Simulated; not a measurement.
The following input was run with an electronic-structure code.

```yaml
crystal:
  lattice:
    - [-2.1464488025, 2.1464488025, 5.1436671658]
    - [2.1464488025, -2.1464488025, 5.1436671658]
    - [2.1464488025, 2.1464488025, -5.1436671658]
  atoms:
    - { symbol: Sr, position: [0.0, 0.0, 0.0] }
    - { symbol: Cu, position: [0.25, 0.75, 0.5] }
    - { symbol: Cu, position: [0.75, 0.25, 0.5] }
    - { symbol: Ge, position: [0.6272152742, 0.6272152742, 0.0] }
    - { symbol: Ge, position: [0.3727847258, 0.3727847258, 0.0] }
basis:
  ecutwfc: 420
kpoints:
  mp_grid: { grid: [12, 12, 12] }
  band_path:
    path:
      - [[0.0, 0.0, 0.0], [0.0, 0.0, 0.5], [0.25, 0.25, 0.25], [0.0, 0.5, 0.0], [0.0, 0.0, 0.0], [0.5, 0.5, -0.5], [0.29353468, 0.70646532, -0.29353468]]
      - [[-0.29353468, 0.29353468, 0.29353468], [0.0, 0.0, 0.0]]
      - [[0.0, 0.0, 0.5], [-0.08706936, 0.08706936, 0.5]]
      - [[0.5, 0.5, -0.08706936], [0.5, 0.5, -0.5]]
    npoints: 14
hamiltonian:
  xc: pbe
scf:
  occupations: { method: gaussian, width: 0.1 }
  n_extra_bands: 12
output:
  forces: true
  stress: true
  eigenvalues: true
  populations: true
  dos: { projected: true, de: 0.02, nscf_kmesh: { grid: [18, 18, 18] } }
  bader: true
```

Command:
```bash
dft run input.yaml --threads 1 --pin off --max-ram 2560MiB --backend cpu --events-out ev --progress --plain --runs-dir out
```

These are results of DFT PBE, scalar-relativistic, plane waves, PAW, not measurements.

Abridged output (iterations and final results):

```
SCF iter   1: F=—  HF=-25386.407809 eV  |F-HF|=—  |Δ(HF+E_count)|=         —  Δρ=2.54e-3  dr2=7.67e-3  ethr=1.77e-3  ⟨swp⟩=7.0  Hψ=34605  notcnv=0  defer=226
SCF iter   2: F=—  HF=-25386.412978 eV  |F-HF|=—  |Δ(HF+E_count)|=   5.17e-3  Δρ=1.02e-3  dr2=6.50e-4  ethr=1.01e-5  ⟨swp⟩=2.1  Hψ=11925  notcnv=0  defer=274
SCF iter   3: F=—  HF=-25386.412909 eV  |F-HF|=—  |Δ(HF+E_count)|=   6.88e-5  Δρ=4.46e-4  dr2=2.46e-4  ethr=8.55e-7  ⟨swp⟩=2.4  Hψ=11961  notcnv=0  defer=274
SCF iter   4: F=—  HF=-25386.412924 eV  |F-HF|=—  |Δ(HF+E_count)|=   1.54e-5  Δρ=2.49e-4  dr2=9.46e-5  ethr=3.24e-7  ⟨swp⟩=1.2  Hψ=7421  notcnv=0  defer=274
SCF iter   5: F=—  HF=-25386.412916 eV  |F-HF|=—  |Δ(HF+E_count)|=   8.28e-6  Δρ=7.33e-5  dr2=1.20e-5  ethr=1.25e-7  ⟨swp⟩=2.0  Hψ=9937  notcnv=0  defer=274
SCF iter   6: F=—  HF=-25386.412915 eV  |F-HF|=—  |Δ(HF+E_count)|=   7.18e-7  Δρ=4.81e-5  dr2=4.55e-6  ethr=1.58e-8  ⟨swp⟩=2.0  Hψ=11959  notcnv=0  defer=274
SCF iter   7: F=—  HF=-25386.412915 eV  |F-HF|=—  |Δ(HF+E_count)|=   6.75e-7  Δρ=2.76e-5  dr2=2.30e-6  ethr=5.99e-9  ⟨swp⟩=2.0  Hψ=8990  notcnv=0  defer=274
SCF iter   8: F=—  HF=-25386.412914 eV  |F-HF|=—  |Δ(HF+E_count)|=   5.62e-7  Δρ=8.65e-6  dr2=2.51e-7  ethr=3.02e-9  ⟨swp⟩=2.0  Hψ=8717  notcnv=0  defer=274
SCF iter   9: F=—  HF=-25386.412914 eV  |F-HF|=—  |Δ(HF+E_count)|=   3.83e-8  Δρ=7.28e-6  dr2=1.24e-7  ethr=1.32e-10  ⟨swp⟩=10.1  Hψ=34930  notcnv=0
SCF iter  10: F=-25386.412914 eV  HF=-25386.412914 eV  |F-HF|=4.87e-10  |Δ(HF+E_count)|=   3.70e-8  Δρ=8.57e-7  dr2=8.73e-10  ethr=1.32e-10  ⟨swp⟩=4.5  Hψ=25073  notcnv=0
SCF 1 converged in 10 iterations: F = -25386.412914 eV  dr2 = 8.73e-10
SCF converged after 10 iterations
Free energy (F): -25386.412914 eV
Harris-Foulkes:  -25386.412914 eV  (|F-HF|=4.87e-10)
Internal energy: -25386.404166 eV  (E = F + TS)
E sigma→0 (E₀):  -25386.408540 eV
Entropy (-TS):   -0.008748 eV (-1.750 meV/atom)
Fermi energy:    11.362374 eV
--- Per-component energies (eV) ---
  E_band       = -1197.794818
  E_kinetic    = 1068.328897
  E_local      = -16135.906662  (includes V_loc(G=0)·N_el)
  E_nonlocal   = 1818.040225
  E_hartree    = 7072.923103
  E_xc         = -504.068411
  E_vxc        = -523.129004  (∫ρ·V_xc dr)
  E_paw        = -10060.470539  (= ΣΔE_a)
  E_vpaw       = -1570.977194  (= ΣTr[D̂ρ^β])
  E_aug_tail   = 0.001249  (compensation charges beyond the density's cutoff)
  E_ewald      = -8645.252028
  E_smearing   = -0.008748  (= −TS)
--- Forces (eV/Å), atoms counted from 1 ---
  atom   1  Sr     0.00000000     0.00000000     0.00000000
  atom   2  Cu     0.00000000     0.00000000     0.00000000
  atom   3  Cu     0.00000000     0.00000000     0.00000000
  atom   4  Ge     0.00000000     0.00000000    -0.00223406
  atom   5  Ge     0.00000000     0.00000000     0.00223406
--- Stress (GPa, compression-positive) ---
       -0.009309       0.000000       0.000000
        0.000000      -0.009309       0.000000
        0.000000       0.000000      -0.017705
  P = ⅓ Tr σ = -0.0121 GPa (-0.121 kbar)
--- Band table (eV; the first three rows and the last of 163) ---
  k-point 0: bands = ["-101.4395", "-101.4389", "-58.8229", "-58.8219", "-58.8071", "-58.8071", "-58.8011", "-58.8011", "-23.4487", "-12.8555", "-12.8011", "-12.8011", "-12.7525", "-12.7525", "-12.7467", "-12.7426", "-12.7369", "-12.7263", "-12.7190", "-5.5534", "-5.4974", "-5.4974", "0.7046", "4.1299", "6.3788", "7.7202", "7.7202", "7.8866", "8.3876", "8.3882", "8.3882", "8.5656", "8.7128", "8.9294", "9.0414", "10.0599", "10.0599", "12.2639", "12.4890", "12.4890", "13.4858", "14.5756", "14.9163", "15.9483", "17.1669", "18.0298", "18.0298", "19.3838", "19.9809", "19.9809"]
  k-point 1: bands = ["-101.4394", "-101.4389", "-58.8228", "-58.8219", "-58.8071", "-58.8066", "-58.8015", "-58.8010", "-23.4479", "-12.8555", "-12.8015", "-12.8012", "-12.7526", "-12.7522", "-12.7464", "-12.7422", "-12.7369", "-12.7265", "-12.7187", "-5.5511", "-5.5112", "-5.5053", "0.8076", "4.1027", "6.4518", "7.6298", "7.7467", "7.9267", "8.2142", "8.3475", "8.5520", "8.6003", "8.6858", "8.8901", "8.9144", "9.8602", "10.0577", "11.5958", "11.9375", "13.3456", "14.0825", "14.6226", "15.3467", "16.4366", "17.0920", "17.9976", "18.0233", "18.7581", "18.9991", "19.8941"]
  k-point 2: bands = ["-101.4394", "-101.4390", "-58.8227", "-58.8220", "-58.8072", "-58.8054", "-58.8027", "-58.8009", "-23.4458", "-12.8555", "-12.8026", "-12.8014", "-12.7531", "-12.7515", "-12.7458", "-12.7412", "-12.7370", "-12.7271", "-12.7180", "-5.5447", "-5.5445", "-5.5268", "1.0891", "4.0395", "6.5881", "7.4746", "7.8236", "8.0022", "8.0529", "8.1113", "8.5235", "8.6158", "8.6252", "8.7772", "8.8542", "9.6428", "10.0462", "10.9955", "11.1996", "14.4820", "14.8664", "15.4555", "15.6135", "16.8688", "16.9537", "17.0519", "17.9851", "18.0097", "19.1237", "19.5692"]
  k-point 162: bands = ["-101.4395", "-101.4389", "-58.8229", "-58.8219", "-58.8071", "-58.8071", "-58.8010", "-58.8010", "-23.4484", "-12.8577", "-12.8055", "-12.8055", "-12.7493", "-12.7478", "-12.7478", "-12.7399", "-12.7330", "-12.7302", "-12.7162", "-5.5922", "-5.4988", "-5.4988", "1.9240", "2.0193", "7.0787", "7.7386", "7.7386", "7.8947", "8.1021", "8.2866", "8.2866", "8.4087", "8.7131", "9.0413", "9.9448", "9.9448", "11.7886", "12.0807", "13.1722", "13.1992", "13.8884", "13.8884", "15.9463", "16.1815", "16.6501", "16.7509", "16.7509", "16.8825", "17.1037", "17.1037"]
--- Löwdin populations: 5 sites ---
  site symbol q [e]
     0     Sr      8.3637
     1     Cu     18.4477
     2     Cu     18.4477
     3     Ge     15.0695
     4     Ge     15.0695
  spilling = 0.007918 (of n_electrons = 76.000000)
--- Bader charges: 5 sites ---
  site symbol charge [e]  shift [e]
     0     Sr      1.3204     0.0000
     1     Cu     -0.1748     0.0035
     2     Cu     -0.1749     0.0035
     3     Ge     -0.4854     0.0035
     4     Ge     -0.4854     0.0035
  estimated error of the sums over rays = 5.4e-4 e
```

The run converged.

The run took 4 min on 1 thread of AMD EPYC 7R43 64-Core Processor (Zen 3), with other jobs on the host, peak memory 1.4 GiB.